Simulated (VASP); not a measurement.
Runs of VASP 6.6.1 on TiS2. It takes space group P-3m1 (No. 164, trigonal). Conventional cell: a = 3.412 Å, b = 3.412 Å, c = 5.695 Å, α = 90.00°, β = 90.00°, γ = 120.00°. Ti (site symmetry -3m) has 6 S at 2.43 Å as nearest neighbours. S (site symmetry 3m) has 3 Ti at 2.43 Å as nearest neighbours. 

```csv
task,level,potentials or basis,spin,U,cell,k mesh,smearing,k mesh for the DOS,occupations for the DOS,exchange at q = 0,grid for exact exchange (PRECFOCK),mesh quality,gap on the mesh (eV),pressure (GPa),largest force (eV/Å)
single point,revPBE,"VASP PAW PBE potentials, release 64 (Ti_sv, S)",off,-,as given,9 × 9 × 5,tetrahedron,-,-,-,-,not flagged,none,2.4,0.11
single point,LDA,"VASP PAW LDA potentials, release 64 (Ti_sv, S)","collinear, typed start",-,as given,9 × 9 × 5,gaussian 0.05 eV,-,-,-,-,not flagged,none,-6.3,(b)
single point,r2SCAN0,"VASP PAW PBE potentials, release 64 (Ti_sv, S)",off,-,cell strained at random at fixed volume,5 × 5 × 3,gaussian 0.15 eV,-,-,truncated,Normal,coarse,1.42,(a),0.59
single point,revPBE+U,"VASP PAW PBE potentials, release 64 (Ti_sv, S)",off,Ti d U = 8.0 eV,volume scaled by 1.08,9 × 9 × 5,fermi-dirac 0.1 eV,-,-,-,-,not flagged,1.12,1.7,0.44
single point,PBEsol+D3(BJ),"VASP PAW PBE potentials, release 64 (Ti_sv, S)",off,-,as given,9 × 9 × 5,tetrahedron,-,-,-,-,not flagged,none,-6.3,(c)
```

Alike in all rows: cutoff (eV) 520.

Problem. Estimate the missing entries.

Solution. (a) -1.4; (b) 0.41; (c) 0.28.

Caveats: some runs use coarse meshes; the PAW data sets were made with another functional, which shifts forces and pressure a little (some runs); tetrahedron occupations give inexact forces and stress in metals (some runs); an odd mesh through Γ misses points on the zone boundary, where band edges often lie (some runs); this functional lacks dispersion, which binds the layers, so the pressure and a relaxed spacing across them are unreliable (some runs); pairwise dispersion overbinds metals, which lowers pressure and volume (some runs).

A gap of «none» marks a metal or a gap under the smearing width.

Wall-clock times with 3 atoms in the input: revPBE+U single point, 49 s; PBEsol+D3(BJ) single point, 50 s; revPBE single point, 51 s; LDA single point, 77 s; r2SCAN0 single point, 37 min. They ran on one MPI rank of AMD EPYC 9R45 (Zen 5) or Intel Xeon 6975P-C (Granite Rapids). Launch command: `mpirun -np 1 vasp_std > vasp.out`. This isn't a like-for-like benchmark. The hosts were shared with other jobs, which can slow a run.
